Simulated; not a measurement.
# TaCuN2 under changes of volume

One of the cells (12.377 Å³/atom); the others are scaled copies at fixed shape and fractional positions:

```
CELL_PARAMETERS angstrom
1.56800 0.90529 5.81267
-1.56800 0.90529 5.81267
0.00000 -1.81057 5.81267
ATOMIC_POSITIONS crystal
Ta 0.50000 0.50000 0.50000
Cu 0.00000 0.00000 0.00000
N 0.88100 0.88100 0.88100
N 0.11900 0.11900 0.11900
```

| Quantity | Value |
| --- | --- |
| Program | unnamed code |
| Functional | PBE |
| Potentials or basis | built-in PAW |
| Cutoff | 420 eV (not typed: the program's choice for these potentials) |
| k mesh | 10 × 10 × 10 |
| Occupations | fermi-dirac, width 0.05 eV |
| Spin | no spin polarisation |

```tsv
volume (Å³/atom)	energy over the lowest point (meV/atom)	pressure (GPa)	largest force (eV/Å)
11.634	233.01	44.1	8.000
11.881	170.55	36.9	7.495
12.129	?	?	?
12.377	76.64	24.3	6.570
12.624	43.33	18.9	6.145
12.872	18.04	13.9	5.744
13.119	0.00	9.5	5.365
```

Question: What does the run at 12.129 Å³/atom give?

Answer: Energy over the lowest point 118.77 meV/atom; pressure 30.3 GPa; largest force 7.019 eV/Å.

Worked out: A Birch-Murnaghan fit of order 3 (a polynomial in V^(-2/3)) to the other rows has no minimum within the range. It gives 118.70 meV/atom at 12.129 Å³/atom, against the run's 118.77, and -dE/dV = 30.3 GPa, against 30.3.

Energies are extrapolated to zero smearing.

Caveats: forces of over 1 eV/Å show positions far from the minimum, so gaps and moduli don't describe the material at rest.

Cost: 7 timed runs behind this (PBE single point; inputs of 4 atoms) took 4.5 to 7.5 s of wall time each (median 5.2 s), on 2 threads of Intel Xeon at 2.7 GHz. Launch command: `dft run input.yaml --threads 2 --pin off --max-ram 5120MiB --backend cpu --events-out ev --progress --plain --runs-dir out`. The hosts were shared, so the times are rough. The program was a development build.
